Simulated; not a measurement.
**GdTl under compression and expansion**

```
Gd Tl
1.0
     3.81356    0.00000    0.00000
     0.00000    3.81356    0.00000
     0.00000    0.00000    3.81356
Gd Tl
1 1
Direct
  0.00000 0.00000 0.00000
  0.50000 0.50000 0.50000
```

Structure from Materials Project entry mp-19966 (possibly hypothetical), not relaxed further.

Semilocal functionals without a Hubbard term describe localised f shells poorly; where the shell is localised, the real material differs.

The magnetic state is the one reached from the start moments; no search over orders was made, so it needn't be the ground state.

No spin–orbit coupling, which matters for the heavy atoms here.

All numbers are computed: DFT, LDA, all-electron LAPW, scalar-relativistic; DFT, LDA, PAW with the program's default frozen-core files, scalar-relativistic.

For LAPW: a Γ-centred 10×10×10 k mesh, Fermi–Dirac smearing of 0.05 eV, basis error target 0.5 meV/atom, spin-polarised from start moments Gd1 7 μB. PAW takes a cutoff of 420 eV at this cell (files made with PBE, cores remade for this functional). The runs share mesh, smearing and spin set-up. Plane-wave (PAW) pressures include the program's estimate of the Pulay term.

The cell above is scaled evenly, with fractional coordinates and shape held.

```json
{"V/V(cell)": "0.9600", "V (Å³/atom)": "26.622", "P, LAPW (GPa)": "-1.63", "P, PAW (GPa)": "-1.65", "moment, LAPW (μB)": "7.19", "free energy over the lowest listed, PAW (meV/atom)": "0.0"}
{"V/V(cell)": "0.9800", "V (Å³/atom)": "27.176", "P, LAPW (GPa)": "-2.75", "P, PAW (GPa)": "-2.77", "moment, LAPW (μB)": "7.19", "free energy over the lowest listed, PAW (meV/atom)": "7.7"}
{"V/V(cell)": "1.0000", "V (Å³/atom)": "27.731", "P, LAPW (GPa)": "-3.73", "P, PAW (GPa)": "-3.75", "moment, LAPW (μB)": "7.19", "free energy over the lowest listed, PAW (meV/atom)": "19.0"}
{"V/V(cell)": "1.0200", "V (Å³/atom)": "28.285", "P, LAPW (GPa)": "-4.60", "P, PAW (GPa)": "-4.62", "moment, LAPW (μB)": "7.19", "free energy over the lowest listed, PAW (meV/atom)": "33.5"}
{"V/V(cell)": "1.0400", "V (Å³/atom)": "28.840", "P, LAPW (GPa)": "?", "P, PAW (GPa)": "?", "moment, LAPW (μB)": "?", "free energy over the lowest listed, PAW (meV/atom)": "?"}
```

Fill in the row V/V(cell) = 1.0400.

P, LAPW (GPa) = -5.37, P, PAW (GPa) = -5.39, moment, LAPW (μB) = 7.18, free energy over the lowest listed, PAW (meV/atom) = 50.9.

Run times: 10 timed runs behind this (inputs of 2 atoms) needed 15 s to 1.9 min of wall time each (median 53 s), on one thread of Arm Neoverse V1. Launch command: `dft run input.yaml --threads 1 --pin off --max-ram 3072MiB --backend cpu --events-out ev --progress --plain --runs-dir out`. The hosts were shared with other jobs. The program was a development build.
